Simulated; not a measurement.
Crystal: NiO2.

```
CELL_PARAMETERS angstrom
2.43770 -1.40705 0.00000
2.43770 1.40705 0.00000
-1.60732 0.00000 4.52531
ATOMIC_POSITIONS crystal
Ni 0.00000 0.00000 0.00000
O 0.26200 0.26200 0.76900
O 0.73800 0.73800 0.23100
```

Base run:

| Item | Value |
| --- | --- |
| Program | unnamed code |
| Functional | r2SCAN |
| Potentials or basis | all-electron LAPW, scalar-relativistic |
| Cutoff | 417 eV (chosen from the basis error) |
| Basis error allowed | 0.002 eV/atom |
| k mesh | 11 × 11 × 6 |
| Occupations | fermi-dirac, width 0.05 eV |
| Spin | collinear spin, ferromagnetic start |
| Starting moments | [1.0, 0.0, 0.0] μB |

Its results: band gap on the k mesh 1.14 eV, indirect (least direct gap 1.30 eV); pressure -18.4 GPa; net moment 0.00 μB per cell; largest force 2.221 eV/Å.

Q: The run is repeated on the same cell with these changes: functional from r2SCAN to LDA. What comes out?

A: Band gap on the k mesh 0.61 eV, indirect (least direct gap 0.76 eV); pressure -23.8 GPa; net moment 0.00 μB per cell; largest force 2.433 eV/Å.

r2SCAN gives the wider gap, since meta-GGAs in the generalised Kohn-Sham scheme recover part of the derivative discontinuity.

Caveats: forces of over 1 eV/Å show positions far from the minimum, so gaps and moduli don't describe the material at rest; the starting moments weren't kept.

A k mesh can miss the band edges.

Wall-clock times with 3 atoms in the input: LDA band structure, 73 s; r2SCAN band structure, 98 s. They ran on 4 threads of Intel Xeon at 2.7 GHz. Launch command: `dft run input.yaml --threads 4 --pin off --max-ram 12288MiB --backend cpu --events-out ev --progress --plain --runs-dir out`. Each time covers all that its run computed. The hosts were shared with other jobs. The program was a development build.
